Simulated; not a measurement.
**TiO: pressure against volume**

TiO, P-62m, a = 5.017 Å, c = 2.875 Å. This isn't the usual stable structure of the compound. The program: PBE, PAW, 420 eV, Γ-centred 9×9×12 mesh on 6 atoms, Gaussian smearing 0.10 eV; no spin polarisation. Shape and atoms are relaxed at each volume; pressure is positive in compression.

```
V (Å³/atom) P (GPa)
      9.191        ?
      9.504    24.83
      9.818    15.18
     10.131     6.98
     10.445     0.00
     10.758    -5.92
     11.071   -10.95
     11.489   -16.49
```

Question: Take V0 = 10.445 Å³/atom, fit the third-order Birch–Murnaghan form to the other rows, and predict the missing pressure.

Answer: With the Eulerian strain f = ½[(V0/V)^(2/3) − 1] and y = P/[3f(1 + 2f)^(5/2)], the form is the line y = B0 + 1.5 B0 (B0′ − 4) f. Rows (f, y): 0.03248, 217.7; 0.02107, 216.6; 0.01028, 215.1; -0.00975, 212.6; -0.01903, 211.3; -0.03077, 209.4. Means f = 0.0007133, y = 213.78; Σ(Δf)² = 0.003006, ΣΔfΔy = 0.3938; the slope is their ratio. y = 213.7 + 131.0 f GPa, so B0 = 213.7 GPa and B0′ = 4 + 2 × (131.0)/(3 × 213.7) = 4.41. At V = 9.191, f = 0.04450, y = 219.53 and P = 36.27 GPa. The run gave 36.20 GPa, so the fit is 0.07 GPa too high, a small miss on the scale of the series.

Spin polarisation was left out, and a magnetic state may lie lower.

Wall time of the runs with 6 atoms in the input, where recorded: PBE fixed-volume relaxation (7 runs), 87 s to 1.8 min each on one thread (processor not recorded); PBE cell relaxation, 3.1 min on 2 threads of Intel Xeon at 2.5 GHz (Skylake/Cascade Lake). This isn't a like-for-like benchmark. Some hosts were shared with other jobs. The program was a development build.
